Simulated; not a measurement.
input.yaml

```yaml
crystal:
  lattice:
    - [3.2485563588, -3.331729131, 0.0]
    - [3.2485563588, 3.331729131, 0.0]
    - [0.0, 0.0, 3.0310701405]
  atoms:
    - { symbol: Ta, position: [0.0, 0.0, 0.0] }
    - { symbol: Al, position: [0.5, 0.5, 0.5] }
    - { symbol: O, position: [0.6917363317, 0.6917363317, 0.0] }
    - { symbol: O, position: [0.8009734527, 0.1990265473, 0.5] }
    - { symbol: O, position: [0.1990265473, 0.8009734527, 0.5] }
    - { symbol: O, position: [0.3082636683, 0.3082636683, 0.0] }
basis:
  ecutwfc: 500
kpoints:
  mp_grid: { grid: [6, 6, 10] }
hamiltonian:
  xc: r2scan
scf:
  occupations: { method: gaussian, width: 0.02 }
output:
  forces: true
  stress: true
  eigenvalues: true
relax:
  adjacent_minimum: "off"
  f_tol: 0.01
  max_steps: 30
  cell: { stress_tol: 0.1, fix: [volume] }
```

It can be run as
```bash
dft run input.yaml --threads 1 --pin off --backend cpu --events-out ev --progress --plain --runs-dir out  # memory cap (--max-ram) not shown
```

All numbers below come from DFT r2SCAN, scalar-relativistic, plane waves, PAW.

Abridged output:

```
Pseudopotentials: kind: paw
Pseudopotential: Ta, paw, valence charge 13, recommended cutoff 500 eV (meta_gga)
Pseudopotential: Al, paw, valence charge 3, recommended cutoff 500 eV (meta_gga)
Pseudopotential: O, paw, valence charge 6, recommended cutoff 500 eV (meta_gga)
Functional definition: r2SCAN
Crystal: 6 atoms, lattice volume = 65.612 Å³
Basis set: ecut = 500 eV, 1657 PW (Γ), exchange–correlation on 144×144×96 points (64 copies of the dense FFT grid, shifted against one another)
Bands: 26, of which v1, the nominal top of the filled ones, is band 20 counted from 1 (19 counted from 0)
Symmetry: 8 space group operations
Space group: Cmmm (ITA 65), of the structure as read, at distance tolerance 4.0e-5 Å
k-points: 78 of 360
Initial density: superposition of atomic densities (neutral atoms: chi_scale 0, normalization atom), corrected by the library's trained network
Initial wavefunctions: pseudopotential atomic-orbital guess
Functional: x = r2scan, c = r2scan; τ floored in thin density (d = 2e-4 eV/Å³)
SCF iter   1: F=—  HF=-12767.323405 eV  |F-HF|=—  |Δ(HF+E_count)|=         —  Δρ=1.40e-2  dr2=1.87e-1  dr2_τ=3.50e-1  ethr=1.77e-3  ⟨swp⟩=6.5  Hψ=9974  notcnv=0
SCF iter   2: F=—  HF=-12767.425749 eV  |F-HF|=—  |Δ(HF+E_count)|=   1.02e-1  Δρ=6.79e-3  dr2=1.54e-2  dr2_τ=7.35e-3  ethr=4.69e-4  ⟨swp⟩=2.5  Hψ=4124  notcnv=0  defer=126
SCF iter   3: F=—  HF=-12767.425398 eV  |F-HF|=—  |Δ(HF+E_count)|=   3.51e-4  Δρ=2.97e-3  dr2=3.90e-3  dr2_τ=3.30e-4  ethr=3.84e-5  ⟨swp⟩=2.1  Hψ=2402  notcnv=0  defer=126
SCF iter   4: F=—  HF=-12767.424962 eV  |F-HF|=—  |Δ(HF+E_count)|=   4.36e-4  Δρ=5.65e-4  dr2=2.01e-4  dr2_τ=3.48e-5  ethr=9.75e-6  ⟨swp⟩=2.5  Hψ=3404  notcnv=0  defer=126
SCF iter   5: F=—  HF=-12767.424947 eV  |F-HF|=—  |Δ(HF+E_count)|=   1.49e-5  Δρ=2.67e-4  dr2=3.53e-5  dr2_τ=6.03e-6  ethr=5.03e-7  ⟨swp⟩=2.0  Hψ=3013  notcnv=0  defer=126
SCF iter   6: F=—  HF=-12767.424950 eV  |F-HF|=—  |Δ(HF+E_count)|=   2.43e-6  Δρ=6.68e-5  dr2=2.59e-6  dr2_τ=2.85e-7  ethr=8.82e-8  ⟨swp⟩=2.2  Hψ=2822  notcnv=0  defer=126
SCF iter   7: F=—  HF=-12767.424950 eV  |F-HF|=—  |Δ(HF+E_count)|=   2.79e-7  Δρ=1.80e-5  dr2=2.25e-7  dr2_τ=1.08e-8  ethr=6.47e-9  ⟨swp⟩=2.0  Hψ=2962  notcnv=0  defer=126
SCF iter   8: F=-12767.424950 eV  HF=-12767.424950 eV  |F-HF|=1.06e-9  |Δ(HF+E_count)|=   1.50e-8  Δρ=2.89e-6  dr2=5.95e-9  dr2_τ=5.00e-10  ethr=2.50e-10  ⟨swp⟩=10.0  Hψ=8269  notcnv=0
SCF 1 converged in 8 iterations: F = -12767.424950 eV  dr2 = 5.95e-9
relax step   1: F+E_penalty+E_count = -12767.42495021 eV  Δ(F+E_penalty+E_count) = +0.000e0 eV  max|allowed force component| = 3.862e-1 eV/Å  Δτ_max = 0.0000 Å  P = -12.951 GPa  Ω = 65.612 Å³  fix = [volume]  reactions: volume -12.951 GPa (8 SCF iters, dr2 threshold 1.00e-7 eV, accepted)
Basis set: ecut = 500 eV, 1673 PW (Γ), exchange–correlation on 144×144×96 points (64 copies of the dense FFT grid, shifted against one another)
Initial density: handed on by an earlier stage of this run
Initial wavefunctions: those handed on with the density
SCF iter   1: F=—  HF=-12767.430835 eV  |F-HF|=—  |Δ(HF+E_count)|=         —  Δρ=1.03e-3  dr2=1.50e-3  dr2_τ=8.35e-3  ethr=3.39e-6  ⟨swp⟩=2.1  Hψ=10612  notcnv=0
SCF iter   2: F=—  HF=-12767.430950 eV  |F-HF|=—  |Δ(HF+E_count)|=   1.15e-4  Δρ=5.62e-4  dr2=2.58e-4  dr2_τ=2.26e-5  ethr=3.39e-6  ⟨swp⟩=2.0  Hψ=3354  notcnv=0
SCF iter   3: F=—  HF=-12767.430893 eV  |F-HF|=—  |Δ(HF+E_count)|=   5.75e-5  Δρ=2.48e-4  dr2=3.97e-5  dr2_τ=1.02e-5  ethr=6.45e-7  ⟨swp⟩=2.0  Hψ=3010  notcnv=0
SCF iter   4: F=—  HF=-12767.430887 eV  |F-HF|=—  |Δ(HF+E_count)|=   6.11e-6  Δρ=6.77e-5  dr2=1.79e-6  dr2_τ=2.29e-7  ethr=9.93e-8  ⟨swp⟩=2.7  Hψ=3307  notcnv=0
SCF iter   5: F=-12767.430887 eV  HF=-12767.430887 eV  |F-HF|=1.36e-8  |Δ(HF+E_count)|=   5.31e-7  Δρ=1.93e-5  dr2=1.76e-7  dr2_τ=2.97e-8  ethr=1.50e-9  ⟨swp⟩=6.1  Hψ=8757  notcnv=0
SCF 2 converged in 5 iterations: F = -12767.430887 eV  dr2 = 1.76e-7
relax step   2: F+E_penalty+E_count = -12767.43088739 eV  Δ(F+E_penalty+E_count) = -5.937e-3 eV  max|allowed force component| = 1.485e-1 eV/Å  Δτ_max = 0.0079 Å  P = -12.178 GPa  Ω = 65.612 Å³  energy of the carried Pulay correction = -5.206e-18 eV  fix = [volume]  reactions: volume -12.178 GPa (5 SCF iters, dr2 threshold 6.00e-7 eV, accepted)
SCF iter   1: F=—  HF=-12767.434085 eV  |F-HF|=—  |Δ(HF+E_count)|=         —  Δρ=1.40e-3  dr2=1.54e-3  dr2_τ=7.19e-3  ethr=3.97e-6  ⟨swp⟩=2.0  Hψ=10600  notcnv=0
SCF iter   2: F=—  HF=-12767.434269 eV  |F-HF|=—  |Δ(HF+E_count)|=   1.84e-4  Δρ=7.01e-4  dr2=3.19e-4  dr2_τ=3.53e-5  ethr=3.85e-6  ⟨swp⟩=2.3  Hψ=3483  notcnv=0
SCF iter   3: F=—  HF=-12767.434221 eV  |F-HF|=—  |Δ(HF+E_count)|=   4.81e-5  Δρ=3.32e-4  dr2=6.62e-5  dr2_τ=1.17e-5  ethr=7.99e-7  ⟨swp⟩=2.0  Hψ=2991  notcnv=0
SCF iter   4: F=—  HF=-12767.434216 eV  |F-HF|=—  |Δ(HF+E_count)|=   4.23e-6  Δρ=8.57e-5  dr2=2.85e-6  dr2_τ=3.24e-7  ethr=1.66e-7  ⟨swp⟩=2.4  Hψ=3186  notcnv=0
SCF iter   5: F=-12767.434218 eV  HF=-12767.434218 eV  |F-HF|=1.54e-7  |Δ(HF+E_count)|=   1.56e-6  Δρ=2.92e-5  dr2=4.24e-7  dr2_τ=8.26e-8  ethr=1.50e-9  ⟨swp⟩=6.7  Hψ=9100  notcnv=0
SCF 3 converged in 5 iterations: F = -12767.434218 eV  dr2 = 4.24e-7
relax step   3: F+E_penalty+E_count = -12767.43421784 eV  Δ(F+E_penalty+E_count) = -3.330e-3 eV  max|allowed force component| = 8.690e-2 eV/Å  Δτ_max = 0.0077 Å  P = -11.466 GPa  Ω = 65.612 Å³  energy of the carried Pulay correction = -1.562e-17 eV  fix = [volume]  reactions: volume -11.466 GPa (5 SCF iters, dr2 threshold 6.00e-7 eV, accepted)
Basis set: ecut = 500 eV, 1665 PW (Γ), exchange–correlation on 144×144×96 points (64 copies of the dense FFT grid, shifted against one another)
SCF iter   1: F=—  HF=-12767.434913 eV  |F-HF|=—  |Δ(HF+E_count)|=         —  Δρ=8.90e-4  dr2=5.16e-4  dr2_τ=1.75e-3  ethr=1.35e-6  ⟨swp⟩=2.1  Hψ=10603  notcnv=0
SCF iter   2: F=—  HF=-12767.434934 eV  |F-HF|=—  |Δ(HF+E_count)|=   2.04e-5  Δρ=4.33e-4  dr2=1.09e-4  dr2_τ=1.39e-5  ethr=1.29e-6  ⟨swp⟩=2.0  Hψ=3296  notcnv=0
SCF iter   3: F=—  HF=-12767.434917 eV  |F-HF|=—  |Δ(HF+E_count)|=   1.71e-5  Δρ=1.98e-4  dr2=2.54e-5  dr2_τ=2.83e-6  ethr=2.71e-7  ⟨swp⟩=2.6  Hψ=3262  notcnv=0
SCF iter   4: F=—  HF=-12767.434915 eV  |F-HF|=—  |Δ(HF+E_count)|=   1.88e-6  Δρ=4.64e-5  dr2=7.86e-7  dr2_τ=7.58e-8  ethr=6.34e-8  ⟨swp⟩=2.4  Hψ=3295  notcnv=0
SCF iter   5: F=-12767.434915 eV  HF=-12767.434915 eV  |F-HF|=2.10e-7  |Δ(HF+E_count)|=   4.75e-7  Δρ=2.31e-5  dr2=2.95e-7  dr2_τ=5.15e-8  ethr=1.50e-9  ⟨swp⟩=5.6  Hψ=8350  notcnv=0
SCF 4 converged in 5 iterations: F = -12767.434915 eV  dr2 = 2.95e-7
relax step   4: F+E_penalty+E_count = -12767.43491491 eV  Δ(F+E_penalty+E_count) = -6.971e-4 eV  max|allowed force component| = 3.767e-2 eV/Å  Δτ_max = 0.0028 Å  P = -11.171 GPa  Ω = 65.612 Å³  fix = [volume]  reactions: volume -11.171 GPa (5 SCF iters, dr2 threshold 6.00e-7 eV, accepted)
SCF iter   1: F=—  HF=-12767.434977 eV  |F-HF|=—  |Δ(HF+E_count)|=         —  Δρ=2.01e-4  dr2=2.94e-5  dr2_τ=3.25e-4  ethr=7.03e-8  ⟨swp⟩=2.0  Hψ=10212  notcnv=0
SCF iter   2: F=—  HF=-12767.434974 eV  |F-HF|=—  |Δ(HF+E_count)|=   2.40e-6  Δρ=1.14e-4  dr2=8.78e-6  dr2_τ=5.07e-7  ethr=7.03e-8  ⟨swp⟩=2.0  Hψ=3051  notcnv=0
SCF iter   3: F=—  HF=-12767.434973 eV  |F-HF|=—  |Δ(HF+E_count)|=   1.78e-6  Δρ=5.53e-5  dr2=1.64e-6  dr2_τ=3.47e-7  ethr=2.20e-8  ⟨swp⟩=2.0  Hψ=3103  notcnv=0
SCF iter   4: F=-12767.434972 eV  HF=-12767.434972 eV  |F-HF|=3.58e-8  |Δ(HF+E_count)|=   2.00e-7  Δρ=1.57e-5  dr2=7.84e-8  dr2_τ=1.01e-8  ethr=2.22e-10  ⟨swp⟩=3.6  Hψ=8713  notcnv=0
SCF 5 converged in 4 iterations: F = -12767.434972 eV  dr2 = 7.84e-8
relax step   5: F+E_penalty+E_count = -12767.43497243 eV  Δ(F+E_penalty+E_count) = -5.752e-5 eV  max|allowed force component| = 8.487e-3 eV/Å  Δτ_max = 0.0015 Å  P = -11.148 GPa  Ω = 65.612 Å³  energy of the carried Pulay correction = -1.562e-17 eV  fix = [volume]  reactions: volume -11.148 GPa (4 SCF iters, dr2 threshold 8.87e-8 eV, accepted)
Initial wavefunctions: pseudopotential atomic-orbital guess (no wavefunctions were taken with the density)
SCF iter   1: F=—  HF=-12767.434925 eV  |F-HF|=—  |Δ(HF+E_count)|=         —  Δρ=6.84e-5  dr2=1.56e-7  dr2_τ=2.68e-7  ethr=1.08e-8  ⟨swp⟩=4.0  Hψ=16474  notcnv=0
SCF iter   2: F=—  HF=-12767.434937 eV  |F-HF|=—  |Δ(HF+E_count)|=   1.22e-5  Δρ=3.48e-5  dr2=4.94e-8  dr2_τ=3.58e-7  ethr=3.89e-10  ⟨swp⟩=2.0  Hψ=2954  notcnv=0
SCF iter   3: F=—  HF=-12767.434939 eV  |F-HF|=—  |Δ(HF+E_count)|=   2.00e-6  Δρ=1.82e-6  dr2=1.43e-9  dr2_τ=5.08e-10  ethr=1.23e-10  ⟨swp⟩=2.0  Hψ=3276  notcnv=0
SCF iter   4: F=—  HF=-12767.434939 eV  |F-HF|=—  |Δ(HF+E_count)|=   2.66e-9  Δρ=9.44e-7  dr2=4.91e-10  dr2_τ=7.72e-11  ethr=1.00e-12  ⟨swp⟩=5.6  Hψ=8120  notcnv=0
SCF iter   5: F=-12767.434939 eV  HF=-12767.434939 eV  |F-HF|=1.27e-11  |Δ(HF+E_count)|=  7.28e-11  Δρ=1.53e-7  dr2=1.46e-11  dr2_τ=4.23e-12  ethr=1.00e-12  ⟨swp⟩=4.6  Hψ=6774  notcnv=0
SCF 6 converged in 5 iterations: F = -12767.434939 eV  dr2 = 1.46e-11
SCF converged after 5 iterations
Free energy (F): -12767.434939 eV
Harris-Foulkes:  -12767.434939 eV  (|F-HF|=1.27e-11)
Internal energy: -12767.434939 eV  (E = F + TS)
E sigma→0 (E₀):  -12767.434939 eV
Fermi energy:    9.422012 eV
--- Per-component energies (eV) ---
  E_band       = -249.452618
  E_kinetic    = 1095.280367
  E_local      = -2349.777640  (includes V_loc(G=0)·N_el)
  E_nonlocal   = 210.418367
  E_hartree    = 851.558245
  E_xc         = -535.380698
  E_vxc        = -676.771512  (∫ρ·V_xc dr)
  E_paw        = -9535.829578  (= ΣΔE_a)
  E_vpaw       = -271.499299  (= ΣTr[D̂ρ^β])
  E_aug_tail   = 0.004129  (compensation charges beyond the density's cutoff)
  E_vtau       = 39.776540  (kinetic-family band-sum trace: ∫τ·v_τ [+ j·A + Jᵃ·Aᵃ] dr)
  E_ewald      = -2502.763979
  E_core_change = -0.944152  (= ΣΔE_core)
  E_smearing   =  0.000000  (= −TS)
--- Forces (eV/Å), atoms counted from 1 ---
  atom   1  Ta     0.00000000     0.00000000     0.00000000
  atom   2  Al     0.00000000     0.00000000     0.00000000
  atom   3  O      0.00234885     0.00000000     0.00000000
  atom   4  O      0.00000000     0.00850805     0.00000000
  atom   5  O      0.00000000    -0.00850805     0.00000000
  atom   6  O     -0.00234885     0.00000000     0.00000000
--- Stress (GPa, compression-positive) ---
      -11.091629       0.000000       0.000000
        0.000000     -11.148725       0.000000
        0.000000       0.000000     -11.198971
  P = ⅓ Tr σ = -11.1464 GPa (-111.464 kbar)
--- Band table (eV; the first three rows and the last of 78) ---
  k-point 0: bands = ["-61.7276", "-27.6398", "-27.4353", "-27.3811", "-11.6107", "-10.0804", "-9.7418", "-9.0866", "1.2277", "2.9539", "3.1571", "3.2488", "4.3443", "5.4716", "5.6310", "6.1644", "6.9230", "7.6352", "7.6618", "8.1875", "10.6566", "12.7350", "13.4682", "14.4115", "17.3014", "17.4715"]
  k-point 1: bands = ["-61.7246", "-27.6242", "-27.4529", "-27.4303", "-11.4838", "-10.0377", "-9.8427", "-9.0602", "1.3815", "3.0009", "3.0271", "3.3657", "4.6881", "5.1517", "5.3783", "6.1034", "6.5082", "7.5500", "7.6172", "8.1056", "10.9953", "12.7645", "13.3572", "14.8628", "17.1020", "17.2678"]
  k-point 2: bands = ["-61.7168", "-27.6364", "-27.5829", "-27.4170", "-11.1468", "-10.1022", "-9.9305", "-8.9897", "1.7767", "2.9556", "3.0689", "3.7098", "4.5523", "4.7319", "5.2958", "5.5880", "6.0196", "7.3028", "7.4761", "7.8352", "11.7195", "12.8476", "13.0938", "15.8785", "16.6824", "17.2234"]
  k-point 77: bands = ["-61.6963", "-28.0881", "-27.4741", "-27.3849", "-10.8467", "-9.9808", "-9.7128", "-8.8662", "2.2449", "2.2724", "2.3331", "3.3706", "3.8472", "4.1429", "5.9200", "6.6930", "6.8157", "6.9316", "7.1668", "7.5147", "12.0285", "12.3000", "13.2437", "16.8461", "17.5408", "17.8522"]
--- Relaxed structure (5 steps of the walk, 5 accepted, 1 SCFs on fresh bases) ---
  F+E_penalty+E_count = -12767.43493894 eV   max|allowed force component| = 8.508e-3 eV/Å   (the final SCF, on the basis selected at the relaxed cell)
  cell:  # Å, volume = 65.6124 Å³
    - [3.24179104, -3.35861174, 0.0]
    - [3.24179104, 3.35861174, 0.0]
    - [0.0, 0.0, 3.01308412]
  atoms:
    - { symbol: Ta, position: [0.0, 0.0, 0.0] }
    - { symbol: Al, position: [0.5, 0.5, 0.49999999] }
    - { symbol: O, position: [0.69143901, 0.69143901, 0.0] }
    - { symbol: O, position: [0.80382099, 0.19617900, 0.49999999] }
    - { symbol: O, position: [0.19617900, 0.80382099, 0.49999999] }
    - { symbol: O, position: [0.30856098, 0.30856098, 0.0] }
```

The relaxation met its thresholds.

Spin–orbit coupling is left out, which can shift energies with elements as heavy as these.

Run time: the r2SCAN fixed-volume relaxation behind this (6 atoms in its input) needed 1.8 min (wall time) on one thread (processor not recorded). The program was a development build.
